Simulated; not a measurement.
The same calculation of NaNbO₃, space group R3c as a Python script and as an input file (unnamed code through its Python package).

Script `scf_nanbo3.py`:
```python
import sys

import dft as az
import numpy as np

cell = (
    az.Lattice.from_parameters(5.48565855, 5.48565855, 13.73012847, alpha=90, beta=90, gamma=120)
    .space_group(161)
    .atom("Na", (0.0, 0.0, 0.0))
    .atom("Nb", (2 / 3, 1 / 3, 0.07533333))
    .atom("O", (0.66533333, 0.76666667, 0.30766667))
    .primitive()
)

base = (
    cell.calculation()
    .occupations(az.OccupationsMethod.FIXED)
    .functional("pbe")
    .basis(35 * az.Ry)
    .kpoints(4, 4, 4)
    .compute(band_table=True, stress=True)
)
try:
    done = base.run(threads=1, backend="cpu")
except az.NonConvergedError as error:
    sys.exit(f"no convergence: {error}")
except az.RefusalError as error:
    sys.exit(f"input refused: {error}")
data = done.report

for key in ("converged", "n_iterations", "n_electrons", "n_kpoints", "n_pw", "n_symmetry_ops", "free_energy_ev", "fermi_energy_ev"):
    print(f"{key:18s} {data[key]}")

edges = data.get("band_edges_ev")
if edges:
    print(f"band edges on the mesh: {edges[0]:.3f} and {edges[1]:.3f} eV, gap {edges[1] - edges[0]:.3f} eV")
else:
    print("no band edges reported; Fermi level", round(data["fermi_energy_ev"], 3), "eV")

print("pressure by term (GPa)")
for term, tensor in data["stress_terms_gpa"].items():
    print(f"  {term:28s} {np.trace(np.array(tensor)) / 3:12.3f}")
print(f"  {'total':28s} {np.trace(np.array(data['stress_gpa'])) / 3:12.3f}")
```

```console
$ python scf_nanbo3.py
converged          True
n_iterations       6
n_electrons        80.0
n_kpoints          13
n_pw               2771
n_symmetry_ops     6
free_energy_ev     -15492.209512298818
fermi_energy_ev    7.332516820342012
band edges on the mesh: 7.333 and 10.443 eV, gap 3.111 eV
pressure by term (GPa)
  kinetic                          1870.011
  hartree                           938.978
  ewald                           -2589.412
  local_pseudopotential               4.667
  nonlocal_pseudopotential         -237.574
  augmentation                      386.045
  nlcc                              -54.938
  hubbard                             0.000
  exx                                 0.000
  electric_field                      0.000
  mag_constraint                      0.000
  xc                               -310.795
  dispersion                          0.000
  external_charges                    0.000
  augmentation_tail                  -0.060
  scf_correction                      0.001
  pulay_correction                    0.036
  total                               6.959
```

`input.yaml`:
```yaml
crystal:
  lattice: { a: 5.48565855, b: 5.48565855, c: 13.73012847, alpha: 90.0, beta: 90.0, gamma: 120.0 }
  space_group: 161
  atoms:
    - { symbol: Na, position: [0.0, 0.0, 0.0] }
    - { symbol: Nb, position: [0.6666666666667, 0.3333333333333, 0.07533333] }
    - { symbol: O, position: [0.66533333, 0.76666667, 0.30766667] }
  reduce_to_primitive: true
basis:
  ecutwfc: 476.1992593048
kpoints:
  mp_grid: { grid: [4, 4, 4] }
hamiltonian:
  xc: pbe
scf:
  occupations: { method: fixed }
output:
  stress: true
  eigenvalues: true
```

The program run on that file:
```console
$ dft run input.yaml --threads 1 --pin off --max-ram 3072MiB --backend cpu --events-out ev --progress --plain --runs-dir out
crystal.space_group: 161 is read as R3c (hexagonal axes, obverse): the typed cell holds Na6Nb6O18 (Na 6a, Nb 6a, O 18b). Least distances (Å): Na–Na 3.907, Na–Nb 3.323, Na–O 2.407, Nb–Nb 3.907, Nb–O 1.863, O–O 2.803
crystal.space_group generates its sites in this order, which a site index counts, at these fractional coordinates of the primitive cell where crystal.reduce_to_primitive is true, and else of the cell that is read (crystal.supercell repeats the list replica by replica, and crystal.defects acts on that): 0: Na [0.000000, 0.000000, 0.000000]; 1: Na [0.500000, 0.500000, 0.500000]; 2: Nb [0.742000, 0.742000, 0.742000]; 3: Nb [0.242000, 0.242000, 0.242000]; 4: O [0.973000, 0.409000, 0.541000]; 5: O [0.409000, 0.541000, 0.973000]; 6: O [0.909000, 0.473000, 0.041000]; 7: O [0.041000, 0.909000, 0.473000]; 8: O [0.541000, 0.973000, 0.409000]; 9: O [0.473000, 0.041000, 0.909000];
Engine: dft, x86_64-unknown-linux-gnu
Pseudopotentials: kind: paw
Pseudopotential: Na, paw, valence charge 9, recommended cutoff 420 eV (normal), Na.paw
Pseudopotential: Nb, paw, valence charge 13, recommended cutoff 420 eV (normal), Nb.paw
Pseudopotential: O, paw, valence charge 6, recommended cutoff 420 eV (normal), O.paw
Functional definition: PBE
  parameter kappa = 0.804
  parameter beta = 0.06672455060314922
  exchange = pbe_x(kappa = kappa, mu = beta*pi^2/3)
  correlation = pbe_c(beta = beta)
Crystal: 10 atoms, lattice volume = 119.273 Å³
Basis set: ecut = 476.1992593048 eV, 2771 PW (Γ)
Bands: 50, of which v1, the nominal top of the filled ones, is band 40 counted from 1 (39 counted from 0)
Symmetry: 6 space group operations
Space group: R3c (ITA 161), of the structure as read, at distance tolerance 4.9e-5 Å
k-points: 13 of 64 (time reversal used)
Non-local potential: Na, projectors of the file, l = 0: 3, l = 1: 2, l = 2: 1
Non-local potential: Nb, projectors of the file, l = 0: 3, l = 1: 2, l = 2: 2, l = 3: 1
Non-local potential: O, projectors of the file, l = 0: 2, l = 1: 2, l = 2: 1
PAW form: soft (Blöchl's): semilocal exchange-correlation on the pseudo side does not see the compensation charge
PAW one-centre angular grid: Na, 110 points (default); XC on 64 Gauss nodes
PAW one-centre angular grid: Nb, 590 points (default); XC on 64 Gauss nodes
PAW one-centre angular grid: O, 110 points (default); XC on 64 Gauss nodes
Initial density: superposition of atomic densities (neutral atoms: chi_scale 0, normalization atom), corrected by the library's trained network
Initial wavefunctions: pseudopotential atomic-orbital guess
Functional: x = pbe(κ = 0.804, μ = 0.2195149727645171), c = pbe(β = 0.06672455060314922)
SCF iter   1: F=—  HF=-15492.208203 eV  |F-HF|=—  |Δ(HF+E_count)|=         —  Δρ=1.93e-3  dr2=2.19e-3  ethr=1.77e-3  ⟨swp⟩=5.0  Hψ=2235  notcnv=0  defer=100
preconditioner: auto → Resta (q_TF=auto, 2.553 Å⁻¹)  ε∞=4.2  [insulator: Δε(μ)=3.094 eV  Ē_g=14.736 eV  n_scr=26 (ndim 8)  ℏωp=26.3 eV  f_vac=0.042  ε∞_Penn≈4.2]
SCF iter   2: F=—  HF=-15492.208984 eV  |F-HF|=—  |Δ(HF+E_count)|=   7.81e-4  Δρ=1.00e-3  dr2=3.56e-4  ethr=2.74e-6  ⟨swp⟩=2.0  Hψ=1104  notcnv=0  defer=104
SCF iter   3: F=—  HF=-15492.209362 eV  |F-HF|=—  |Δ(HF+E_count)|=   3.78e-4  Δρ=4.85e-4  dr2=1.15e-4  ethr=4.45e-7  ⟨swp⟩=2.0  Hψ=901  notcnv=0  defer=80
automatic band count: iteration 3 solves 49 bands in place of 50: the levels show a gap, and the empty bands left out lie too high to hold charge; the band table lists the bands solved (type scf.n_extra_bands for more)
SCF iter   4: F=—  HF=-15492.209510 eV  |F-HF|=—  |Δ(HF+E_count)|=   1.49e-4  Δρ=6.05e-5  dr2=3.19e-6  ethr=1.43e-7  ⟨swp⟩=2.1  Hψ=888  notcnv=0  defer=36
SCF iter   5: F=—  HF=-15492.209512 eV  |F-HF|=—  |Δ(HF+E_count)|=   1.43e-6  Δρ=1.90e-5  dr2=4.43e-7  ethr=3.99e-9  ⟨swp⟩=2.5  Hψ=1055  notcnv=0  defer=28
SCF iter   6: F=-15492.209512 eV  HF=-15492.209512 eV  |F-HF|=3.55e-9  |Δ(HF+E_count)|=   3.88e-7  Δρ=4.03e-6  dr2=1.91e-8  ethr=1.25e-10  ⟨swp⟩=9.9  Hψ=2757  notcnv=0
SCF 1 converged in 6 iterations: F = -15492.209512 eV  dr2 = 1.91e-8
  greatest PAW one-centre occupation: 0.999 electrons in one spin orbital (limit 2), on the Na atom at site 1 (counted from 0), in its partial waves of l = 0
SCF converged after 6 iterations
Free energy (F): -15492.209512 eV
Harris-Foulkes:  -15492.209512 eV  (|F-HF|=3.55e-9)
Internal energy: -15492.209512 eV  (E = F + TS)
E sigma→0 (E₀):  -15492.209512 eV
Fermi energy:    7.332517 eV
--- Per-component energies (eV) ---
  E_band       = -719.043757
  E_kinetic    = 2088.172798
  E_local      = -6147.917020  (includes V_loc(G=0)·N_el)
  E_nonlocal   = 748.081821
  E_hartree    = 2097.044643
  E_xc         = -875.728094
  E_vxc        = -1095.870432  (∫ρ·V_xc dr)
  E_paw        = -7618.868780  (= ΣΔE_a)
  E_vpaw       = -505.611897  (= ΣTr[D̂ρ^β])
  E_aug_tail   = 0.009655  (compensation charges beyond the density's cutoff)
  E_ewald      = -5783.004536
  E_smearing   = -0.000000  (= −TS)
  E_closure    = -0.000000  (closes the sum)
  Σ components = -15492.209512   (vs F -15492.209512, Δ=0.00e0)
--- Stress (GPa, compression-positive) ---
        7.200204       0.000000       0.000000
        0.000000       7.200204       0.000000
        0.000000       0.000000       6.477857
  P = ⅓ Tr σ = 6.9594 GPa (69.594 kbar)
--- Band table (eV; the first three rows and the last of 13) ---
  k-point 0: bands = ["-46.8892", "-46.8799", "-41.7780", "-41.7769", "-23.2453", "-23.2453", "-23.1613", "-23.1010", "-23.1010", "-23.0135", "-13.7311", "-13.7198", "-13.7198", "-13.7135", "-13.6981", "-13.6981", "-9.6854", "-9.0832", "-9.0832", "-8.1453", "-8.0797", "-8.0797", "2.5553", "2.5553", "3.0813", "3.0813", "3.0906", "3.5576", "5.2215", "5.2215", "5.2483", "6.1361", "6.1361", "6.1678", "6.3120", "6.4476", "6.4476", "7.2259", "7.3325", "7.3325", "10.4431", "10.4431", "10.8231", "12.7555", "12.8705", "12.8705", "13.1047", "14.4005", "14.4005"]
  k-point 1: bands = ["-46.8878", "-46.8812", "-41.7779", "-41.7771", "-23.2262", "-23.2248", "-23.1397", "-23.1238", "-23.1228", "-23.0353", "-13.7295", "-13.7188", "-13.7166", "-13.7164", "-13.7043", "-13.7016", "-9.4571", "-8.9546", "-8.9540", "-8.3508", "-8.2694", "-8.2448", "2.6764", "2.8221", "3.2372", "3.5223", "3.5286", "4.0649", "4.4170", "4.7319", "4.8034", "5.5531", "5.7228", "6.0807", "6.3797", "6.5479", "6.6126", "7.0826", "7.1870", "7.2141", "10.6358", "10.8434", "11.0706", "12.3588", "12.7448", "12.7851", "13.8989", "14.7909", "14.9780"]
  k-point 2: bands = ["-46.8845", "-46.8845", "-41.7775", "-41.7775", "-23.1769", "-23.1769", "-23.1744", "-23.1744", "-23.0876", "-23.0876", "-13.7256", "-13.7256", "-13.7127", "-13.7127", "-13.7085", "-13.7085", "-8.9100", "-8.9100", "-8.6365", "-8.6365", "-8.6055", "-8.6055", "3.2969", "3.2969", "3.5718", "3.5718", "3.9227", "3.9227", "4.4242", "4.4242", "4.7052", "4.7052", "5.2805", "5.2805", "6.6846", "6.6846", "6.7981", "6.7981", "6.9142", "6.9142", "11.3212", "11.3212", "11.8979", "11.8979", "12.0070", "12.0070", "15.3884", "15.3884", "16.4132"]
  k-point 12: bands = ["-46.8845", "-46.8845", "-41.7775", "-41.7775", "-23.1743", "-23.1743", "-23.1743", "-23.1743", "-23.0897", "-23.0897", "-13.7274", "-13.7274", "-13.7092", "-13.7092", "-13.7092", "-13.7092", "-8.9468", "-8.9468", "-8.6087", "-8.6087", "-8.6087", "-8.6087", "3.8183", "3.8183", "3.8183", "3.8183", "3.8909", "3.8909", "4.3851", "4.3851", "4.3851", "4.3851", "4.8023", "4.8023", "6.6900", "6.6900", "6.6900", "6.6900", "6.8681", "6.8681", "11.6783", "11.6783", "11.9740", "11.9740", "11.9740", "11.9740", "15.5556", "15.5556", "16.1879"]
```

Caveats:
- Total energies depend on the potentials; only differences at equal settings carry meaning. 
- No spin polarisation was allowed.
- Semilocal gaps usually lie well under measured ones.
- The Fermi level of a run with fixed occupations marks the highest occupied state on its mesh, not mid-gap.
- An absolute Fermi energy rests on an arbitrary zero of the periodic potential and has no direct meaning.
- Pressure is positive in compression.
- At these settings the cell as given stands under about 7 GPa, so it isn't at this functional's equilibrium volume.
- The structure is a deposited one; some such entries were measured under pressure or heat, so a shift against it needn't be the functional's error alone.
- Gaps and levels are Kohn-Sham values on a finite set of k-points, without spin-orbit coupling.
- Cost: of the order of 6 core-seconds.

(Lines on the test bed's own set-up are left out of the output.)
